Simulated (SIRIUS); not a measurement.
**CaSi2 in SIRIUS: convergence with k mesh**

Input of the first run (k mesh 1 × 1 × 1); the others differ in this setting and in those tied to it:

The input sirius.json:

```json
{
  "control": {
    "processing_unit": "cpu",
    "std_evp_solver_name": "lapack",
    "gen_evp_solver_name": "lapack",
    "verbosity": 2,
    "print_forces": true,
    "ortho_rf": true,
    "use_second_variation": true,
    "rmt_max": 3.0,
    "num_bands_to_print": 24,
    "save_wf": true
  },
  "parameters": {
    "electronic_structure_method": "full_potential_lapwlo",
    "xc_functionals": ["XC_GGA_X_PBE", "XC_GGA_C_PBE"],
    "core_relativity": "dirac",
    "valence_relativity": "iora",
    "num_fv_states": 25,
    "smearing": "fermi_dirac",
    "smearing_width": 0.0018374661,
    "pw_cutoff": 20,
    "gk_cutoff": 3.48,
    "lmax_apw": 10,
    "lmax_rho": 8,
    "lmax_pot": 8,
    "num_mag_dims": 0,
    "auto_rmt": 0,
    "ngridk": [1, 1, 1],
    "shiftk": [0, 0, 0],
    "num_dft_iter": 80,
    "energy_tol": 1e-07,
    "density_tol": 1e-05,
    "use_symmetry": true
  },
  "settings": {"tol_ne": 1e-10},
  "iterative_solver": {"type": "exact"},
  "mixer": {"type": "anderson", "beta": 0.5, "max_history": 8},
  "unit_cell": {
    "lattice_vectors": [
      [3.626631485, 2.0938366641, 9.9749444637],
      [-3.626631485, 2.0938366641, 9.9749444637],
      [0.0, -4.1876733282, 9.9749444637]
    ],
    "atom_types": ["Ca", "Si"],
    "atom_files": {"Ca": "Ca.json", "Si": "Si.json"},
    "atoms": {"Ca": [[0.0, 0.0, 0.0]], "Si": [[0.19683955, 0.19683955, 0.19683955], [0.80316045, 0.80316045, 0.80316045]]}
  }
}
```

Contents of Ca.json:

```json
{
  "name": "calcium",
  "symbol": "Ca",
  "number": 20,
  "mass": 40.078,
  "rmin": 1e-06,
  "rmt": 2.34,
  "nrmt": 800,
  "rinf": 19.35,
  "core": "1s2s2p",
  "valence": [
    {"basis": [{"enu": -0.03, "dme": 0, "n": 0, "auto": 0}, {"enu": -0.03, "dme": 1, "n": 0, "auto": 0}]},
    {"l": 0, "n": 1, "basis": [{"enu": 0.07, "dme": 0, "n": 0, "auto": 0}]},
    {"l": 1, "n": 2, "basis": [{"enu": 0.07, "dme": 0, "n": 0, "auto": 0}]},
    {"l": 2, "n": 3, "basis": [{"enu": 0.07, "dme": 0, "n": 0, "auto": 0}]},
    {"l": 3, "n": 4, "basis": [{"enu": 0.07, "dme": 0, "n": 0, "auto": 0}]}
  ],
  "lo": [
    {"l": 0, "basis": [{"enu": 0.07, "dme": 0, "n": 0, "auto": 0}, {"enu": 0.07, "dme": 1, "n": 0, "auto": 0}]},
    {
      "l": 0,
      "basis": [{"enu": -1.5075, "dme": 0, "n": 3, "auto": 1}, {"enu": -1.5075, "dme": 1, "n": 3, "auto": 1}]
    },
    {
      "l": 0,
      "basis": [{"enu": -1.5075, "dme": 1, "n": 3, "auto": 1}, {"enu": 0.07, "dme": 0, "n": 0, "auto": 0}]
    },
    {"l": 0, "basis": [{"enu": 0.07, "dme": 0, "n": 0, "auto": 0}, {"enu": 2.9921, "dme": 0, "n": 0, "auto": 0}]},
    {"l": 1, "basis": [{"enu": 0.07, "dme": 0, "n": 0, "auto": 0}, {"enu": 0.07, "dme": 1, "n": 0, "auto": 0}]},
    {
      "l": 1,
      "basis": [{"enu": -0.8168, "dme": 0, "n": 3, "auto": 1}, {"enu": -0.8168, "dme": 1, "n": 3, "auto": 1}]
    },
    {
      "l": 1,
      "basis": [{"enu": -0.8168, "dme": 1, "n": 3, "auto": 1}, {"enu": 0.07, "dme": 0, "n": 0, "auto": 0}]
    },
    {"l": 1, "basis": [{"enu": 0.07, "dme": 0, "n": 0, "auto": 0}, {"enu": 3.4304, "dme": 0, "n": 0, "auto": 0}]},
    {"l": 2, "basis": [{"enu": 0.07, "dme": 0, "n": 0, "auto": 0}, {"enu": 0.07, "dme": 1, "n": 0, "auto": 0}]},
    {"l": 2, "basis": [{"enu": 0.07, "dme": 1, "n": 0, "auto": 0}, {"enu": 0.07, "dme": 2, "n": 0, "auto": 0}]},
    {"l": 2, "basis": [{"enu": 0.07, "dme": 0, "n": 0, "auto": 0}, {"enu": 2.919, "dme": 0, "n": 0, "auto": 0}]},
    {"l": 3, "basis": [{"enu": 0.07, "dme": 0, "n": 0, "auto": 0}, {"enu": 0.07, "dme": 1, "n": 0, "auto": 0}]}
  ],
  "free_atom": [... radial grid and density of the free atom, the start of the SCF ...]
}
```

The input Si.json:

```json
{
  "name": "silicon",
  "symbol": "Si",
  "number": 14,
  "mass": 28.0855,
  "rmin": 1e-06,
  "rmt": 2.24,
  "nrmt": 800,
  "rinf": 17.42,
  "core": "1s",
  "valence": [
    {"basis": [{"enu": -0.03, "dme": 0, "n": 0, "auto": 0}, {"enu": -0.03, "dme": 1, "n": 0, "auto": 0}]},
    {"l": 0, "n": 1, "basis": [{"enu": -0.0033, "dme": 0, "n": 0, "auto": 0}]},
    {"l": 1, "n": 2, "basis": [{"enu": 0.07, "dme": 0, "n": 0, "auto": 0}]},
    {"l": 2, "n": 3, "basis": [{"enu": 0.07, "dme": 0, "n": 0, "auto": 0}]},
    {"l": 3, "n": 4, "basis": [{"enu": 0.07, "dme": 0, "n": 0, "auto": 0}]}
  ],
  "lo": [
    {
      "l": 0,
      "basis": [{"enu": -0.0033, "dme": 0, "n": 0, "auto": 0}, {"enu": -0.0033, "dme": 1, "n": 0, "auto": 0}]
    },
    {
      "l": 0,
      "basis": [{"enu": -4.8707, "dme": 0, "n": 2, "auto": 1}, {"enu": -4.8707, "dme": 1, "n": 2, "auto": 1}]
    },
    {
      "l": 0,
      "basis": [{"enu": -4.8707, "dme": 1, "n": 2, "auto": 1}, {"enu": -0.0033, "dme": 0, "n": 0, "auto": 0}]
    },
    {
      "l": 0,
      "basis": [{"enu": -0.0033, "dme": 0, "n": 0, "auto": 0}, {"enu": 3.1855, "dme": 0, "n": 0, "auto": 0}]
    },
    {"l": 1, "basis": [{"enu": 0.07, "dme": 0, "n": 0, "auto": 0}, {"enu": 0.07, "dme": 1, "n": 0, "auto": 0}]},
    {
      "l": 1,
      "basis": [{"enu": -3.2898, "dme": 0, "n": 2, "auto": 1}, {"enu": -3.2898, "dme": 1, "n": 2, "auto": 1}]
    },
    {
      "l": 1,
      "basis": [{"enu": -3.2898, "dme": 1, "n": 2, "auto": 1}, {"enu": 0.07, "dme": 0, "n": 0, "auto": 0}]
    },
    {"l": 1, "basis": [{"enu": 0.07, "dme": 0, "n": 0, "auto": 0}, {"enu": 3.7371, "dme": 0, "n": 0, "auto": 0}]},
    {"l": 2, "basis": [{"enu": 0.07, "dme": 0, "n": 0, "auto": 0}, {"enu": 0.07, "dme": 1, "n": 0, "auto": 0}]},
    {"l": 2, "basis": [{"enu": 0.07, "dme": 1, "n": 0, "auto": 0}, {"enu": 0.07, "dme": 2, "n": 0, "auto": 0}]},
    {"l": 2, "basis": [{"enu": 0.07, "dme": 0, "n": 0, "auto": 0}, {"enu": 3.1791, "dme": 0, "n": 0, "auto": 0}]},
    {"l": 3, "basis": [{"enu": 0.07, "dme": 0, "n": 0, "auto": 0}, {"enu": 0.07, "dme": 1, "n": 0, "auto": 0}]}
  ],
  "free_atom": [... radial grid and density of the free atom, the start of the SCF ...]
}
```

Contents of sirius_start.json:

```json
{
  "control": {
    "processing_unit": "cpu",
    "std_evp_solver_name": "lapack",
    "gen_evp_solver_name": "lapack",
    "verbosity": 1,
    "print_forces": false,
    "ortho_rf": true,
    "use_second_variation": true,
    "rmt_max": 3.0,
    "num_bands_to_print": 24,
    "save_wf": false
  },
  "parameters": {
    "electronic_structure_method": "full_potential_lapwlo",
    "xc_functionals": ["XC_LDA_X", "XC_LDA_C_PW"],
    "core_relativity": "dirac",
    "valence_relativity": "iora",
    "num_fv_states": 25,
    "smearing": "fermi_dirac",
    "smearing_width": 0.0055123983,
    "pw_cutoff": 20,
    "gk_cutoff": 2.79,
    "lmax_apw": 10,
    "lmax_rho": 8,
    "lmax_pot": 8,
    "num_mag_dims": 0,
    "auto_rmt": 0,
    "ngridk": [1, 1, 1],
    "shiftk": [0, 0, 0],
    "num_dft_iter": 30,
    "energy_tol": 0.01,
    "density_tol": 0.05,
    "use_symmetry": true
  },
  "settings": {"tol_ne": 1e-10},
  "iterative_solver": {"type": "exact"},
  "mixer": {"type": "anderson", "beta": 0.5, "max_history": 8},
  "unit_cell": {
    "lattice_vectors": [
      [3.626631485, 2.0938366641, 9.9749444637],
      [-3.626631485, 2.0938366641, 9.9749444637],
      [0.0, -4.1876733282, 9.9749444637]
    ],
    "atom_types": ["Ca", "Si"],
    "atom_files": {"Ca": "Ca.json", "Si": "Si.json"},
    "atoms": {"Ca": [[0.0, 0.0, 0.0]], "Si": [[0.19683955, 0.19683955, 0.19683955], [0.80316045, 0.80316045, 0.80316045]]}
  }
}
```

Potentials or basis: all-electron FP-LAPW, apw+lo standard.

Command:

```console
$ OMP_NUM_THREADS=1 sirius.scf --input=sirius_start.json --output=start.json
$ OMP_NUM_THREADS=1 sirius.scf --input=sirius.json --output=output.json --task=1
```

The cell is a database's computed one.

Hardware: 1 thread of AMD EPYC (Zen 3), on a shared host.

```tsv
k mesh	energy less the tightest run, at zero smearing (meV/atom)	largest force (eV/Å)	gap on the mesh (eV)	SCF cycles	CPU time (s)	peak memory (GiB)
1 × 1 × 1	2034.34	0.626	2.820	8	65	0.49
2 × 2 × 2	396.80	0.345	0.000	12	90	0.51
4 × 4 × 4	42.33	0.107	0.000	8	87	0.54
5 × 5 × 5	18.57	0.046	0.000	8	98	0.57
6 × 6 × 6	7.86	0.051	0.000	8	110	0.62
8 × 8 × 8	0.50	0.105	0.000	8	170	0.76
10 × 10 × 10	0.00	0.113	0.000	8	250	0.97
```

Against the tightest run, the energy stays within 1 meV/atom from 8 × 8 × 8 on; the gap on the mesh stays within 0.01 eV from 2 × 2 × 2 on. Not settled before the last step: the largest force (to 0.005 eV/Å). Meshes of other sizes hit other points, so gaps and Fermi surfaces needn't settle smoothly. The tightest run that finished is the yardstick and may itself not be fully converged.
